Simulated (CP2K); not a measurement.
MnAu:

```
Au Mn
1.0
     3.18872    0.00000    0.00000
     0.00000    3.18872    0.00000
     0.00000    0.00000    3.30986
Au Mn
1 1
Direct
  0.00000 0.00000 0.00000
  0.50000 0.50000 0.50000
```

The cell comes from a database or a generator and needn't be the stable form of this composition.

```yaml
Program: CP2K 2026.2
Task: relaxation of cell and atoms
Functional: LDA
Potentials_or_basis: GTH_POTENTIALS Au GTH-PADE-q11, Mn GTH-PADE-q15; TZVP-MOLOPT-SR-GTH basis
Density_cutoff: 6803 eV
k_mesh: 6 × 6 × 6
Occupations: fermi-dirac, width 0.05 eV
Spin: collinear spin, ferromagnetic start
Starting_moments: "[0.0, 4.0] μB"
```

At the start: pressure -10.7 GPa; volume 16.83 Å³/atom.

Question: Where does the relaxation end?

Answer: Over 16 steps the energy falls by 66.2 meV/atom and the volume is 15.29 Å³/atom (-9.2 %); space group P4/mmm (No. 123, to 0.05 Å); moment 4.05 μB per cell.

Step by step:
```
step  energy change (eV)  largest force (eV/Å)  volume (Å³)
   1              0.0000                0.0000        33.65
   2             -0.0146                0.0000        33.43
   3             -0.1123                0.0000        30.27
   4             -0.1130                0.0000        30.55
   5             -0.1131                0.0000        30.50
   6             -0.1132                0.0000        30.47
   7             -0.1136                0.0000        30.38
   8             -0.1147                0.0000        30.22
   9             -0.1166                0.0000        30.07
  10             -0.1200                0.0000        29.94
  11             -0.1241                0.0000        30.10
  12             -0.1034                0.0000        30.57
  13             -0.1295                0.0000        30.44
  14             -0.1302                0.0000        30.54
  15             -0.1302                0.0000        30.57
  16             -0.1323                0.0000        30.57
```

Final structure:
```
Au Mn
1.0
     2.96738    0.00000    0.00000
     0.00000    2.96738    0.00000
     0.00000    0.00000    3.47220
Au Mn
1 1
Cartesian
  0.0000 0.0000 0.0000
  1.4837 1.4837 1.7361
```

Caveat: with these potentials and basis sets, volumes of gold and of layered tellurides can stand 1.5 % and more from those of plane-wave programs; the basis of atomic orbitals isn't converged, which shifts pressures, moduli and gaps.

Cost: the LDA cell relaxation behind this (2 atoms in its input) took 22 min (wall time) on one thread of Intel Xeon Platinum 8488C (Sapphire Rapids). The command was `OMP_NUM_THREADS=1 cp2k.psmp -i mnau_vcrelax.inp -o mnau_vcrelax.out`. The host was shared with other jobs, which can slow a run.
